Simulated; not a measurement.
# Computed Hubbard U of ThCN under several protocols (linear response)

```cif
data_structure
_symmetry_space_group_name_H-M 'P 1'
_symmetry_Int_Tables_number 1
_cell_length_a 4.0061
_cell_length_b 4.0061
_cell_length_c 7.4138
_cell_angle_alpha 90.088
_cell_angle_beta 90.088
_cell_angle_gamma 59.988
_cell_volume 103.03
loop_
_atom_site_label
_atom_site_type_symbol
_atom_site_fract_x
_atom_site_fract_y
_atom_site_fract_z
_atom_site_occupancy
C1 C 0.50077 0.50077 0.41496 1
C2 C 0.49923 0.49923 0.58504 1
N1 N 0.16641 0.16641 0.87926 1
N2 N 0.83359 0.83359 0.12074 1
Th1 Th 0.83301 0.83301 0.80295 1
Th2 Th 0.16699 0.16699 0.19705 1
```

Plane waves and PAW, scalar-relativistic (no spin–orbit coupling), 6×6×4 k-mesh, space group C2/m; spin: none. U acts on the Th 5f shell and is computed by perturbation theory on the q mesh given, once or until it repeats.

(1) What U results, and how much does the protocol matter?

Results:

(1) 
```csv
functional,mode,start,q mesh,projectors,cutoff (eV),U (eV),occupation in the last response cycle,gap with U
PBE,one shot,U = 0,2×2×1,all electron orthogonalised atomic,420,Th 5f: 2.53,0.68,2.12 eV
PBE,self-consistent,U = 0,2×2×1,all electron orthogonalised atomic,420,Th 5f: 2.30,0.55,2.11 eV
PBE,one shot,U = 0,3×3×2,all electron orthogonalised atomic,420,Th 5f: 2.53,0.68,2.12 eV
PBEsol,one shot,U = 0,2×2×1,all electron orthogonalised atomic,420,Th 5f: 2.52,0.68,2.06 eV
PBE,one shot,U = 0,2×2×1,all electron atomic,420,Th 5f: 1.53,1.17,2.08 eV
```

U is the difference of the inverse responses of the shell's occupation to a shift of its level, χ0⁻¹ − χ⁻¹. For the run that gives 1.53 eV: 1/(-0.3275) − 1/(-0.218) = -3.05 + 4.59 = 1.54 eV (rounding, and the run's inverting the responses of all sites together, shift the last digit). χ0 is the response at fixed potentials; the self-consistent χ is smaller in size, because the electrons' repulsion opposes the change. With all else alike, changing the q mesh from 2×2×1 to 3×3×2 leaves U the same to 0.01 eV; changing the projectors from all electron orthogonalised atomic to all electron atomic moves U by -1.00 eV; changing the functional from PBE to PBEsol moves U by -0.01 eV; changing the mode from one shot to self-consistent moves U by -0.23 eV. The values for Th 5f spread over 1.0 eV, so a U holds for its own projectors and protocol alone.

Caveats: its cell was relaxed in this study with PBE, without a dispersion term; the structure was taken from the Materials Project database, whose cells are computed, and wasn't matched to a measured crystal.

Cost: 5 timed runs behind this (inputs of 6 atoms) needed 19 to 67 s of wall time each (median 20 s), on 8 threads of Arm Neoverse V2. Launch command: `dft run input.yaml --threads 8 --pin off --max-ram 12288MiB --backend cpu --events-out ev --progress --plain --runs-dir out`. The hosts were shared with other jobs. The program was a development build.
